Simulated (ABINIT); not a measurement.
# CdO (Monteponite) (Fm-3m) in ABINIT: a series of runs, part 2 of 2

ABINIT 10.8.3 (patched build).

## Step 3: Single point, PBE

Contents of run.abi:

```
pp_dirpath "./"
pseudos "Cd.upf, O.upf"

acell 3*1.0
rprim
     0.0000000000     4.4399115298     4.4399115298
     4.4399115298     0.0000000000     4.4399115298
     4.4399115298     4.4399115298     0.0000000000
ntypat 2
znucl 48 8
natom 2
typat 1 2
xred
     0.0000000000     0.0000000000     0.0000000000
     0.5000000000     0.5000000000     0.5000000000

ecut 47.0

kptopt 1
ngkpt 8 8 8
nshiftk 1
shiftk 0.0 0.0 0.0

ixc 11

nband 17
occopt 3
tsmear 0.05 eV

nstep 100
tolvrs 1.0e-10

iomode 3
prtwf 0
prtden 0
prteig 0
prtebands 0
```

Potentials or basis: PseudoDojo NC SR PBE v0.4.1 standard.

Started as:

```console
> abinit run.abi > log 2>&1
```

run.abo:

```text
.Version 10.8.3 of ABINIT
 Symmetries : space group Fm -3 m (#225); Bravais cF (face-center cubic)
================================================================================
 Values of the parameters that define the memory need of the present run
     intxc =       0    ionmov =       0      iscf =       7    lmnmax =       6
     lnmax =       6     mgfft =      40  mpssoang =       3    mqgrid =    3001
     natom =       2  nloc_mem =       1    nspden =       1   nspinor =       1
    nsppol =       1      nsym =      48    n1xccc =    2501    ntypat =       2
    occopt =       3   xclevel =       2
       mpw =        2720          nfft =       64000          nkpt =          29
================================================================================
================================================================================

--------------------------------------------------------------------------------
------------- Echo of variables that govern the present computation ------------
--------------------------------------------------------------------------------
 -outvars: echo values of preprocessed input variables --------
            acell      1.0000000000E+00  1.0000000000E+00  1.0000000000E+00 Bohr
              amu      1.12411000E+02  1.59994000E+01
             ecut      4.70000000E+01 Hartree
              ixc          11
         kptrlatt        8    0    0      0    8    0      0    0    8
          kptrlen      5.02318648E+01
            natom           2
            nband          17
            ngfft          40      40      40
             nkpt          29
            nstep         100
             nsym          48
           ntypat           2
           occopt           3
           prtden           0
        prtebands           0
           prteig           0
            prtwf           0
            rprim      0.0000000000E+00  4.4399115298E+00  4.4399115298E+00
                       4.4399115298E+00  0.0000000000E+00  4.4399115298E+00
                       4.4399115298E+00  4.4399115298E+00  0.0000000000E+00
          spgroup         225
           tolvrs      1.00000000E-10
           tsmear      1.83746611E-03 Hartree
            typat      1  2
           xangst      0.0000000000E+00  0.0000000000E+00  0.0000000000E+00
                       2.3494999984E+00  2.3494999984E+00  2.3494999984E+00
            xcart      0.0000000000E+00  0.0000000000E+00  0.0000000000E+00
                       4.4399115298E+00  4.4399115298E+00  4.4399115298E+00
             xred      0.0000000000E+00  0.0000000000E+00  0.0000000000E+00
                       5.0000000000E-01  5.0000000000E-01  5.0000000000E-01
            znucl       48.00000    8.00000

================================================================================

 chkinp: Checking input parameters for consistency.

================================================================================
== DATASET  1 ==================================================================

--- !DatasetInfo
iteration_state: {dtset: 1, }
dimensions: {natom: 2, nkpt: 29, mband: 17, nsppol: 1, nspinor: 1, nspden: 1, mpw: 2720, }
cutoff_energies: {ecut:  47.0, pawecutdg:  -1.0, }
electrons: {nelect:   2.60000000E+01, charge:   0.00000000E+00, occopt:   3.00000000E+00, tsmear:   1.83746611E-03, }
meta: {optdriver: 0, ionmov: 0, optcell: 0, iscf: 7, paral_kgb: 0, }
...

 Exchange-correlation functional for the present dataset will be:
  GGA: Perdew-Burke-Ernzerhof functional - ixc=11
  J.P.Perdew, K.Burke, M.Ernzerhof, PRL 77, 3865 (1996)

 Real(R)+Recip(G) space primitive vectors, cartesian coordinates (Bohr,Bohr^-1):
 R(1)=  0.0000000  4.4399115  4.4399115  G(1)= -0.1126149  0.1126149  0.1126149
 R(2)=  4.4399115  0.0000000  4.4399115  G(2)=  0.1126149 -0.1126149  0.1126149
[... 54 lines left out ...]
- [  4.4399115,   4.4399115,   0.0000000, ]
lattice_lengths: [   6.27898,    6.27898,    6.27898, ]
lattice_angles: [ 60.000,  60.000,  60.000, ] # degrees, (23, 13, 12)
lattice_volume:   1.7504630E+02
convergence: {deltae: -1.216E-11, res2:  1.218E-11, residm:  2.347E-04, diffor: null, }
etotal    :  -1.91864946E+02
entropy   :   0.00000000E+00
fermie    :   3.08220231E-01
cartesian_stress_tensor: # hartree/bohr^3
- [ -1.84127019E-04,   0.00000000E+00,   0.00000000E+00, ]
- [  0.00000000E+00,  -1.84127019E-04,   0.00000000E+00, ]
- [  0.00000000E+00,   0.00000000E+00,  -1.84127019E-04, ]
pressure_GPa:   5.4172E+00
xred      :
- [  0.0000E+00,   0.0000E+00,   0.0000E+00, Cd]
- [  5.0000E-01,   5.0000E-01,   5.0000E-01,  O]
cartesian_forces: # hartree/bohr
- [ -0.00000000E+00,  -0.00000000E+00,  -0.00000000E+00, ]
- [ -0.00000000E+00,  -0.00000000E+00,  -0.00000000E+00, ]
force_length_stats: {min:   0.00000000E+00, max:   0.00000000E+00, mean:   0.00000000E+00, }
...

 Integrated electronic density in atomic spheres:
 ------------------------------------------------
 Atom  Sphere_radius  Integrated_density
    1        2.00000         17.16515924
    2        2.00000          6.07963644
================================================================================

 ----iterations are completed or convergence reached----

 Mean square residual over all n,k,spin=   49.764E-08; max=  23.468E-05
 reduced coordinates (array xred) for    2 atoms
       0.000000000000      0.000000000000      0.000000000000
       0.500000000000      0.500000000000      0.500000000000
 rms dE/dt=  0.0000E+00; max dE/dt=  0.0000E+00; dE/dt below (all hartree)
    1       0.000000000000      0.000000000000      0.000000000000
    2       0.000000000000      0.000000000000      0.000000000000

 cartesian coordinates (angstrom) at end:
    1      0.00000000000000     0.00000000000000     0.00000000000000
    2      2.34949999840171     2.34949999840171     2.34949999840171

 cartesian forces (hartree/bohr) at end:
    1     -0.00000000000000    -0.00000000000000    -0.00000000000000
    2     -0.00000000000000    -0.00000000000000    -0.00000000000000
 frms,max,avg= 0.0000000E+00 0.0000000E+00   0.000E+00  0.000E+00  0.000E+00 h/b

 cartesian forces (eV/Angstrom) at end:
    1     -0.00000000000000    -0.00000000000000    -0.00000000000000
    2     -0.00000000000000    -0.00000000000000    -0.00000000000000
 frms,max,avg= 0.0000000E+00 0.0000000E+00   0.000E+00  0.000E+00  0.000E+00 e/A
 length scales=  1.000000000000  1.000000000000  1.000000000000 bohr
              =  0.529177210544  0.529177210544  0.529177210544 angstroms
 Fermi (or HOMO) energy (hartree) =   0.30822   Average Vxc (hartree)=  -0.44222
 Eigenvalues (hartree) for nkpt=  29  k points:
 kpt#   1, nband= 17, wtk=  0.00195, kpt=  0.0000  0.0000  0.0000 (reduced coord)
  -3.38900   -1.95874   -1.95874   -1.95874   -0.33335    0.05690    0.05690    0.05690
   0.06811    0.06811    0.25329    0.25329    0.25329    0.28868    0.84128    0.92962
   0.92962
      occupation numbers for kpt#   1
   2.00000    2.00000    2.00000    2.00000    2.00000    2.00000    2.00000    2.00000
   2.00000    2.00000    2.00000    2.00000    2.00000    1.99995    0.00000    0.00000
   0.00000
 prteigrs : prtvol=0 or 1, do not print more k-points.

--- !EnergyTerms
iteration_state     : {dtset: 1, }
comment             : Components of total free energy in Hartree
kinetic             :  7.26864277265139E+01
hartree             :  4.91193018612954E+01
xc                  : -2.84443787381048E+01
Ewald energy        : -1.27284954976278E+02
psp_core            :  4.36090203604403E+00
local_psp           : -1.64017429316239E+02
non_local_psp       :  1.71521938157327E+00
internal            : -1.91864912025195E+02
'-kT*entropy'       : -3.42221977062057E-05
total_energy        : -1.91864946247393E+02
total_energy_eV     : -5.22091115940220E+03
band_energy         : -1.71918485216723E+01
...

 Cartesian components of stress tensor (hartree/bohr^3)
  sigma(1 1)= -1.84127019E-04  sigma(3 2)=  0.00000000E+00
  sigma(2 2)= -1.84127019E-04  sigma(3 1)=  0.00000000E+00
  sigma(3 3)= -1.84127019E-04  sigma(2 1)=  0.00000000E+00

-Cartesian components of stress tensor (GPa)         [Pressure=  5.4172E+00 GPa]
- sigma(1 1)= -5.41720393E+00  sigma(3 2)=  0.00000000E+00
- sigma(2 2)= -5.41720393E+00  sigma(3 1)=  0.00000000E+00
- sigma(3 3)= -5.41720393E+00  sigma(2 1)=  0.00000000E+00

== END DATASET(S) ==============================================================
================================================================================

 -outvars: echo values of variables after computation  --------
            acell      1.0000000000E+00  1.0000000000E+00  1.0000000000E+00 Bohr
           etotal     -1.9186494625E+02
            fcart     -0.0000000000E+00 -0.0000000000E+00 -0.0000000000E+00
                      -0.0000000000E+00 -0.0000000000E+00 -0.0000000000E+00
            rprim      0.0000000000E+00  4.4399115298E+00  4.4399115298E+00
                       4.4399115298E+00  0.0000000000E+00  4.4399115298E+00
                       4.4399115298E+00  4.4399115298E+00  0.0000000000E+00
           strten     -1.8412701916E-04 -1.8412701916E-04 -1.8412701916E-04
                       0.0000000000E+00  0.0000000000E+00  0.0000000000E+00
           xangst      0.0000000000E+00  0.0000000000E+00  0.0000000000E+00
                       2.3494999984E+00  2.3494999984E+00  2.3494999984E+00
             xred      0.0000000000E+00  0.0000000000E+00  0.0000000000E+00
                       5.0000000000E-01  5.0000000000E-01  5.0000000000E-01
 Calculation completed.
```

What came out:

```yaml
Free_energy: -5220.9112 eV
Band_gap_on_the_k_mesh: none (metal or under the smearing width)
Valence_electrons_inside_the_program's_atomic_spheres: Cd 17.17; O 6.08
```

Caveat: the cutoff is too short for stress, so the log's stress isn't used; this crystal is a semiconductor, whose small gap the functional closes, so the metal is an error of the method.

## Step 4: Relaxation of cell and atoms, LDA

Contents of run.abi:

```
# Pseudopotentials
pp_dirpath "./"
pseudos "Cd.upf, O.upf"

# Structure
acell 3.3226947648 3.3226947648 3.3226947648 Angstrom
rprim
     0.0000000000     0.7071067812     0.7071067812
     0.7071067812     0.0000000000     0.7071067812
     0.7071067812     0.7071067812     0.0000000000
ntypat 2
znucl 48 8
natom 2
typat 1 2
chkprim 0
chksymtnons 0
tolsym 1.0e-6
xred
            0.0            0.0            0.0
            1/2            1/2            1/2

# Plane-wave basis
ecut 51.0
ecutsm 0.5

# k points
kptopt 1
ngkpt 8 8 8
nshiftk 1
shiftk 0.0 0.0 0.0

# Exchange and correlation
ixc 7

# Bands and occupations
nband 17
occopt 3
tsmear 0.00183747

# SCF cycle
nstep 80
tolvrs 1.0e-12

# Output
iomode 3
prteig 0
prtebands 0
prtwf 0
prtden 0

# Relaxation
ionmov 2
optcell 2
ntime 50
tolmxf 2.0e-5
dilatmx 1.08
```

Potentials or basis: PseudoDojo NC SR LDA v0.4 stringent.

Started as:

```console
> abinit run.abi > log 2>&1
```

It converged, with:

```
Free energy                            : -5219.3819 eV
Relaxed volume                         : 12.47 Å³/atom
Relaxed cell                           : a = 3.279 Å, b = 3.279 Å, c = 3.279 Å, α = 60.00°, β = 60.00°, γ = 60.00°
Space group after relaxing (to 0.05 Å) : Fm-3m (No. 225)
Energy gained by relaxing              : 9.5 meV/atom
Ionic steps                            : 5
Pressure after relaxing                : 0.0 GPa
Band gap on the k mesh                 : none (metal or under the smearing width)
```

The path:
```csv
step,energy change (eV),largest force (eV/Å),pressure (GPa),volume (Å³)
1,0.0000,0.0000,-5.82,25.94
2,-0.0132,0.0000,-3.33,25.48
3,-0.0189,0.0000,0.23,24.90
4,-0.0189,0.0000,-0.01,24.94
5,-0.0189,0.0000,0.00,24.93
```

Final structure:
```yaml
crystal:
  lattice:
    - [0.00000, 2.31878, 2.31878]
    - [2.31878, 0.00000, 2.31878]
    - [2.31878, 2.31878, 0.00000]
  atoms:
    - { symbol: Cd, position: [0.00000, 0.00000, 0.00000] }
    - { symbol: O, position: [0.50000, 0.50000, 0.50000] }
```

Caveat: this crystal is a semiconductor, whose small gap the functional closes, so the metal is an error of the method.

## Step 5: Single point, LDA (cell relaxed)

Contents of run.abi:

```
# Pseudopotentials
pp_dirpath "./"
pseudos "Cd.upf, O.upf"

# Structure
acell 3.2792459098 3.2792459098 3.2792459098 Angstrom
rprim
     0.0000000000     0.7071067812     0.7071067812
     0.7071067812     0.0000000000     0.7071067812
     0.7071067812     0.7071067812     0.0000000000
ntypat 2
znucl 48 8
natom 2
typat 1 2
xred
     0.0000000000     0.0000000000     0.0000000000
     0.5000000000     0.5000000000     0.5000000000
chkprim 0
chksymtnons 0
tolsym 1.0e-6

# Plane-wave basis
ecut 51.0

# k points
kptopt 1
ngkpt 8 8 8
nshiftk 1
shiftk 0.0 0.0 0.0

# Exchange and correlation
ixc 7

# Bands and occupations
nband 17
occopt 3
tsmear 0.05 eV

# SCF cycle
nstep 100
tolvrs 1.0e-10

# Output
iomode 3
prtwf 0
prtden 0
prteig 0
prtebands 0
enunit 1
```

Started as:

```console
> abinit run.abi > log 2>&1
```

The run converged. Its results:

- Free energy: -5219.3820 eV
- Pressure: -0.1 GPa
- Band gap on the k mesh: none (metal or under the smearing width)
- Valence electrons inside the program's atomic spheres: Cd 17.16; O 6.08

Levels at points of the mesh, in eV from the Fermi level:
```
           k point  band 10  band 11  band 12  band 13  band 14  band 15  band 16  band 17
(0.00, 0.00, 0.00)    -6.55    -1.71    -1.71    -1.71    -0.57    14.35    17.03    17.03
(0.50, 0.00, 0.00)    -6.25    -4.07    -0.14    -0.14     4.16     7.27    11.69    11.69
(0.50, 0.50, 0.00)    -5.70    -4.85    -2.73    -2.73     3.67     8.37    11.14    13.25
```

Caveat: this crystal is a semiconductor, whose small gap the functional closes, so the metal is an error of the method.

## Step 6: Summary

```tsv
task	level	potentials or basis	cell	cutoff (eV)	cell freedom (optcell)	optimiser (ionmov)	cutoff smearing ecutsm (Ha)	force stop (Ha/bohr)	gap on the mesh (eV)	pressure (GPa)
single point	PBE	PseudoDojo NC SR PBE v0.4.1 standard	as given	1279	-	-	-	-	none	-
relaxation of cell and atoms	LDA	PseudoDojo NC SR LDA v0.4 stringent	relaxed	1388	2	2	0.5	2e-05	none	0.0
single point	LDA	PseudoDojo NC SR LDA v0.4 stringent	cell relaxed	1388	-	-	-	-	none	-0.1
```

Alike in all rows: no spin polarisation; k mesh 8 × 8 × 8; smearing fermi-dirac 0.05 eV.

Caveats: this crystal is a semiconductor, whose small gap the functional closes, so the metal is an error of the method.

Total energies depend on the potentials used, so only differences within one code and one set of settings carry meaning.
